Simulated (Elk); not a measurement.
## GeSe in Elk: the effect of functional

The system is GeSe.

```xyz
2
Lattice="0.0000 2.8085 2.8085 2.8085 0.0000 2.8085 2.8085 2.8085 0.0000" Properties=species:S:1:pos:R:3 pbc="T T T"
Se    2.8085    2.8085    2.8085
Ge    0.0000    0.0000    0.0000
```

Measurements of this composition are mostly on another form, of space group No. 62.

Alike in all runs:

* Program: Elk 11.2.3 (patched build)
* Task: band structure
* Potentials or basis: APW+lo
* rgkmax: 8
* k mesh: 8 × 8 × 8
* Occupations: fermi-dirac, width 0.05 eV
* Spin: no spin polarisation

```csv
functional,gap on the mesh (eV)
LDA,0.16
PBEsol,0.20
TB-mBJ,?
```

Problem. What does the run with functional TB-mBJ give?

Solution. gap on the mesh 0.06 eV.

Caveats: some core charge leaks from the spheres; this is a model potential without an energy functional, so only levels have meaning (some runs).

Wall times with 2 atoms in the input: LDA band structure, 13 s; PBEsol band structure, 14 s; TB-mBJ band structure, 89 s. They ran on 2 threads of Arm Neoverse V1. Each time covers all that its run computed. The hosts were shared with other jobs, which can slow a run.
